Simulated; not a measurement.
A plane-wave DFT run (scalar-relativistic PAW potentials unless the input names others): input and command.

```yaml
crystal:
  lattice:
    - [3.247755738, 0.0, 0.0]
    - [0.0, 3.247755738, 0.0]
    - [0.0, 0.0, 3.247755738]
  atoms:
    - { symbol: Hf, position: [0.0, 0.0, 0.0] }
    - { symbol: Ru, position: [0.5, 0.5, 0.5] }
basis:
  ecutwfc: 420
kpoints:
  mp_grid: { grid: [18, 18, 18] }
hamiltonian:
  xc: pbe
scf:
  occupations: { method: gaussian, width: 0.1 }
  max_iter: 100
output:
  forces: true
  eigenvalues: true
  stress: true
magnetization:
  spin_polarized: true
  initial_magnetization: 7
```

```bash
dft run input.yaml --threads 1 --pin off --max-ram 2560MiB --backend cpu --events-out ev --progress --plain --runs-dir out
```

Abridged log:
```
Warning: where an SCF of this run starts from atoms to list the orders of its open shells, Hf (site 0, from 0) starts with 2.00 μB on its 5d shell, in the place of the 3.50 μB that the deck gives it: its open shells can hold no more by Hund's first rule. To start from spheres of the given moment, type scf.initial_density.shell_occupations: []
Pseudopotentials: kind: paw
Pseudopotential: Hf, paw, valence charge 26, recommended cutoff 420 eV (normal)
Pseudopotential: Ru, paw, valence charge 16, recommended cutoff 420 eV (normal)
Functional definition: PBE
Crystal: 2 atoms, lattice volume = 34.257 Å³
Basis set: ecut = 420 eV, 691 PW (Γ), exchange–correlation on 48×48×48 points (8 copies of the dense FFT grid, shifted against one another)
Bands: 30, of which v1, the nominal top of the filled ones, is band 21 counted from 1 (20 counted from 0)
Symmetry: 48 space group operations
Space group: Pm-3m (ITA 221), of the structure as read, at distance tolerance 3.2e-5 Å
Magnetic group: BNS 221.92 (UNI 1594), of the structure as read, at distance tolerance 3.2e-5 Å
k-points: 220 of 5832
Initial density: superposition of atomic densities (chi_scale 0.1, normalization cell, long waves kept (reshape's long-wave potential 0.00 eV rms))
Starting moments: Σ|m| = 7 μB on 2 of 2 sites
Initial wavefunctions: pseudopotential atomic-orbital guess
Functional: x = pbe(κ = 0.804, μ = 0.21951497), c = pbe(β = 0.06672455)
SCF iter   1: F=—  HF=-21594.387115 eV  |F-HF|=—  |Δ(HF+E_count)|=         —  Δρ=1.02e-1 (↑8.91e-2 ↓1.02e-1) dr2=2.09e1  dr2_m=2.22e-1  M=7.000 μB ∫|m|=7.000 μB  β_m=0.30  ethr=3.10e-3  ⟨swp⟩=5.2  Hψ=51247  notcnv=0
Mixer restart at iter 1: flushing history
spin=Collinear: Kerker preconditioning applied to the charge; magnetization (m = ρ↑ − ρ↓) channel mixes plain (no charge-response kernel on spin).
SCF iter   2: F=—  HF=-21603.806077 eV  |F-HF|=—  |Δ(HF+E_count)|=         —  Δρ=1.76e-1 (↑1.76e-1 ↓9.63e-2) dr2=8.14e0  dr2_m=5.03e0  M=0.224 μB ∫|m|=0.542 μB  β_m=0.30  ethr=3.10e-3  ⟨swp⟩=2.2  Hψ=28212  notcnv=0  defer=907
Mixer restart at iter 2: flushing history
SCF iter   3: F=—  HF=-21602.083217 eV  |F-HF|=—  |Δ(HF+E_count)|=    1.72e0  Δρ=1.18e-1 (↑1.18e-1 ↓7.10e-2) dr2=3.09e0  dr2_m=2.45e0  M=0.161 μB ∫|m|=0.447 μB  β_m=0.59  ethr=3.10e-3  ⟨swp⟩=2.1  Hψ=19428  notcnv=0  defer=1090
SCF iter   4: F=—  HF=-21601.343830 eV  |F-HF|=—  |Δ(HF+E_count)|=   7.39e-1  Δρ=1.77e-2 (↑1.48e-2 ↓1.77e-2) dr2=3.53e-1  dr2_m=1.48e-2  M=0.020 μB ∫|m|=0.162 μB  β_m=0.80  ethr=3.10e-3  ⟨swp⟩=2.2  Hψ=24178  notcnv=0  defer=1268
SCF iter   5: F=—  HF=-21601.600340 eV  |F-HF|=—  |Δ(HF+E_count)|=   2.57e-1  Δρ=5.07e-3 (↑5.07e-3 ↓4.62e-3) dr2=2.24e-2  dr2_m=1.33e-3  M=0.006 μB ∫|m|=0.060 μB  β_m=0.86  ethr=8.41e-4  ⟨swp⟩=2.1  Hψ=27089  notcnv=0  defer=1228
SCF iter   6: F=—  HF=-21601.589979 eV  |F-HF|=—  |Δ(HF+E_count)|=   1.04e-2  Δρ=3.02e-3 (↑3.02e-3 ↓1.61e-3) dr2=1.55e-2  dr2_m=2.48e-4  M=0.001 μB ∫|m|=0.031 μB  β_m=0.93  ethr=5.34e-5  ⟨swp⟩=2.0  Hψ=24544  notcnv=0  defer=1225
SCF iter   7: F=—  HF=-21601.587213 eV  |F-HF|=—  |Δ(HF+E_count)|=   2.77e-3  Δρ=9.05e-4 (↑4.71e-4 ↓9.05e-4) dr2=3.07e-4  dr2_m=7.42e-5  M=0.001 μB ∫|m|=0.015 μB  β_m=0.91  ethr=3.68e-5  ⟨swp⟩=2.0  Hψ=15088  notcnv=0  defer=1225
SCF iter   8: F=—  HF=-21601.587176 eV  |F-HF|=—  |Δ(HF+E_count)|=   3.68e-5  Δρ=5.57e-4 (↑2.01e-4 ↓5.57e-4) dr2=1.41e-4  dr2_m=1.98e-5  M=0.000 μB ∫|m|=0.007 μB  β_m=0.95  ethr=7.31e-7  ⟨swp⟩=2.4  Hψ=20489  notcnv=0  defer=1226
SCF iter   9: F=—  HF=-21601.587154 eV  |F-HF|=—  |Δ(HF+E_count)|=   2.20e-5  Δρ=2.44e-4 (↑9.41e-5 ↓2.44e-4) dr2=4.21e-5  dr2_m=2.14e-6  M=0.000 μB ∫|m|=0.002 μB  β_m=0.71  ethr=3.36e-7  ⟨swp⟩=2.6  Hψ=22063  notcnv=0  defer=1226
SCF iter  10: F=—  HF=-21601.587133 eV  |F-HF|=—  |Δ(HF+E_count)|=   2.09e-5  Δρ=6.50e-5 (↑2.32e-5 ↓6.50e-5) dr2=2.91e-6  dr2_m=2.17e-7  M=0.000 μB ∫|m|=0.001 μB  β_m=0.85  ethr=1.00e-7  ⟨swp⟩=2.2  Hψ=20098  notcnv=0  defer=1226
SCF iter  11: F=—  HF=-21601.587133 eV  |F-HF|=—  |Δ(HF+E_count)|=   2.71e-7  Δρ=4.15e-6 (↑4.15e-6 ↓3.72e-6) dr2=9.56e-9  dr2_m=1.11e-9  M= 0.000 μB ∫|m|=0.000 μB  β_m=0.89  ethr=6.92e-9  ⟨swp⟩=2.0  Hψ=16264  notcnv=0  defer=1226
SCF iter  12: F=—  HF=-21601.587133 eV  |F-HF|=—  |Δ(HF+E_count)|=   5.61e-9  Δρ=1.79e-6 (↑1.79e-6 ↓9.15e-7) dr2=2.10e-9  dr2_m=2.52e-10  M=0.000 μB ∫|m|=0.000 μB  β_m=0.94  ethr=2.28e-11  ⟨swp⟩=2.1  Hψ=22573  notcnv=0  defer=1226
SCF iter  13: F=-21601.587133 eV  HF=-21601.587133 eV  |F-HF|=1.58e-8  |Δ(HF+E_count)|=   4.49e-9  Δρ=2.81e-6 (↑2.81e-6 ↓2.53e-6) dr2=1.76e-8  dr2_m=8.09e-12  M= 0.000 μB ∫|m|=0.000 μB  ethr=5.00e-12  ⟨swp⟩=6.7  Hψ=51146  notcnv=0
SCF 1 converged in 13 iterations: F = -21601.587133 eV  dr2 = 1.76e-8
WARN: the starting moments were not kept: the SCF closed with an absolute magnetisation of 7.3e-6 μB, where they sum to 7 μB in size (2 sites). That is at most 0.1 of that sum. Measured as dr2_m measures the in/out step, that magnetisation stands 1.0e-11 eV from none, at or under the dr2_threshold of 1.0e-7 eV: it is no larger than a step whose dr2_m would equal this threshold. The system may hold no moment; this SCF shows only that its start led to no more than that. To try another start: raise the starting moments (crystal.atoms[].spin, magnetization.per_species, magnetization.initial_magnet ...
SCF converged after 13 iterations
Magnetization:  0.0000 μB (21.0000 up, 21.0000 down)
Absolute magnetization: 0.0000 μB (∫|ρ↑−ρ↓|, with the PAW one-centre terms)
Spin contamination: 0.0000 ħ² per cell (⟨S²⟩ above its minimum at these occupations)
Per-site moments (μB) at R_I (Å): [(1.58729918e-6, 1.16021357), (-3.66726092e-6, 1.16021357)]
Free energy (F): -21601.587133 eV
Harris-Foulkes:  -21601.587133 eV  (|F-HF|=1.58e-8)
Internal energy: -21601.585450 eV  (E = F + TS)
E sigma→0 (E₀):  -21601.586291 eV
Entropy (-TS):   -0.001683 eV (-0.842 meV/atom)
Fermi energy:    22.434706 eV
--- Forces (eV/Å), atoms counted from 1 ---
  atom   1  Hf     0.00000000     0.00000000     0.00000000
  atom   2  Ru     0.00000000     0.00000000     0.00000000
--- Stress (GPa, compression-positive) ---
       -0.004146       0.000000       0.000000
        0.000000      -0.004146       0.000000
        0.000000       0.000000      -0.004146
  P = ⅓ Tr σ = -0.0041 GPa (-0.041 kbar)
```

Apart from outputs, empty bands and the relaxation, which only the reference makes, the input differs from a reference run on usual settings in magnetization: not typed → {"spin_polarized": true, "initial_magnetization": 7}; scf.max_iter: not typed → 100. The reference, at the same geometry, ended its own course with pressure 0.00 GPa, largest force 0.000 eV/Å, no gap on the mesh. This run converged in 13 SCF iterations with an energy at zero smearing within 0.01 meV/atom of the reference's, pressure 0.00 GPa, largest force 0.000 eV/Å, no gap on the mesh.

Time: 27 s on 1 thread of Arm Neoverse V2, on a shared host, peak memory 0.58 GiB.